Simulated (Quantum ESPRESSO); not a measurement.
Ag2S: zone-centre phonons under several settings

```
Ag S
1.0
     0.00000    3.12399    3.12399
     3.12399    0.00000    3.12399
     3.12399    3.12399    0.00000
Ag S
2 1
Direct
  0.25000 0.25000 0.25000
  0.75000 0.75000 0.75000
  0.00000 0.00000 0.00000
```

The cell is a database's computed one.

All runs used Quantum ESPRESSO 7.5; k mesh 7 × 7 × 7; relaxed cell; no spin polarisation.

```tsv
level	potentials	cutoff (eV)	occupations	volume (Å³/atom)	pressure (GPa)	lowest optical mode without the field (cm⁻¹)	highest optical mode without the field (cm⁻¹)
PBEsol	GBRV 1.5 PBEsol	612	gaussian, width 0.272 eV	?	-0.4	?	?
PBE	JTH 2.0 PBE	490	methfessel-paxton, width 0.272 eV	20.23	0.0	58i	73
```

Question: What stands in the row left open?

Answer: Volume 18.78 Å³/atom; lowest optical mode without the field 42 cm⁻¹; highest optical mode without the field 85 cm⁻¹.

Values marked i are imaginary: the cell is unstable against those modes at that level, or the meshes are too thin.

Caveats: some modes are imaginary (some runs); the cutoff is low for these files, which shifts pressure and relaxed volume (some runs).

The runs don't all hold the same shells in valence.

Wall times: PBE phonon run, 7.4 min; PBEsol phonon run, 15 min. They ran on one thread of Arm Neoverse V1. This isn't a like-for-like benchmark. The hosts were shared with other jobs.
